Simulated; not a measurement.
TaCo3:

```
CELL_PARAMETERS angstrom
3.67000 0.00000 0.00000
0.00000 3.67000 0.00000
0.00000 0.00000 3.67000
ATOMIC_POSITIONS crystal
Ta 0.00000 0.00000 0.00000
Co 0.50000 0.50000 0.00000
Co 0.50000 0.00000 0.50000
Co 0.00000 0.50000 0.50000
```

Base run:

```yaml
Program: an electronic-structure code
Functional: PBEsol
Potentials_or_basis: built-in PAW
Cutoff: "420 eV (not typed: the program's choice for these potentials)"
k_mesh: 6 × 6 × 6
Occupations: fermi-dirac, width 0.05 eV
Spin: collinear spin, ferromagnetic start
Starting_moments: "[0.0, 0.5, 0.5, 0.5] μB"
Fixed_moment: 1.5 μB
```

Its results: pressure -14.0 GPa; site moments Ta -0.16; Co +0.61 μB.

Problem. The run is repeated on the same cell with these changes: fixed moment from 1.5 μB to 6 μB; moments at the start from [0.0, 0.5, 0.5, 0.5] to [0.0, 2.0, 2.0, 2.0]. What comes out?

Solution. Pressure 6.9 GPa; site moments Ta +0.19; Co +1.85 μB.

Caveats: the total moment is fixed, so each spin has its own Fermi level; the PAW data sets come from PBE, with cores solved anew for the run's functional, which leaves a small shift of forces and pressure; the thresholds are loose for stress.

Time and hardware: of two timed runs behind this (PBEsol single point; inputs of 4 atoms), the shorter took 1.6 s of wall time and the longer 1.9 s, on 2 threads of Intel Xeon 6975P-C (Granite Rapids). The hosts were shared with other jobs. The program was a development build.
